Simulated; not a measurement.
Runs of the program on Te2Pd (Merenskyite). Symmetry: P-3m1, No. 164, trigonal system. The conventional cell has a = 4.037 Å, b = 4.037 Å, c = 5.126 Å, α = 90.00°, β = 90.00°, γ = 120.00°. Te (site symmetry 3m) has 3 Pd at 2.66 Å as nearest neighbours. Pd (site symmetry -3m) has 6 Te at 2.66 Å as nearest neighbours.

```tsv
task	level	cell	k mesh	smearing	points for each segment of the path	mesh quality	gap on the mesh (eV)	pressure (GPa)	relaxed volume (Å³/atom)	largest force (eV/Å)
band structure	HSEsol	as given	4 × 4 × 3	fermi-dirac 0.05 eV	4	coarse	none	1.1	-	(a)
relaxation of cell and atoms	BLYP+D4	relaxed	8 × 8 × 5	fermi-dirac 0.05 eV	-	not flagged	-	0.0	24.88	-
single point	PBE	as given	8 × 8 × 5	gaussian 0.029 eV	-	not flagged	none	6.9	-	0.94
relaxation of cell and atoms	BLYP+D3(BJ)	relaxed	8 × 8 × 5	fermi-dirac 0.05 eV	-	not flagged	-	0.0	24.17	-
single point	PBE	as given	8 × 8 × 5	gaussian 0.03 eV	-	not flagged	none	6.9	-	0.94
```

Alike in all rows: potentials or basis built-in PAW; no spin polarisation; cutoff (eV) 420.

Fill in the values left out.

(a) 0.23.

Caveats: some runs use coarse meshes; the cell's inner coordinates are idealised or old, which leaves forces on the atoms (some runs); the PAW data sets come from PBE, with cores solved anew for the run's functional, which leaves a small shift of forces and pressure (some runs); the plane-wave basis is chosen anew once the cell has moved, so the energies of steps on either side of that aren't comparable (some runs); spin-orbit coupling is left out, which moves the levels of the heavy elements (some runs); the thresholds are loose for stress (some runs).

A k mesh can miss the band edges, and the runs leave out spin-orbit coupling on Pd, Te.

A gap of «none» marks a metal or a gap under the smearing width.

Wall-clock times with 3 atoms in the input: PBE single point (2 runs), 11 to 16 s each; BLYP+D3(BJ) cell relaxation, 55 s; BLYP+D4 cell relaxation, 66 s; HSEsol band structure, 7.5 min. They ran on 2 threads of Intel Xeon at 2.5 GHz (Skylake/Cascade Lake). Launch command: `dft run input.yaml --threads 2 --pin off --max-ram 5632MiB --backend cpu --events-out ev --progress --plain --runs-dir out`. This isn't a like-for-like benchmark. The hosts were shared, and the program was a development build.
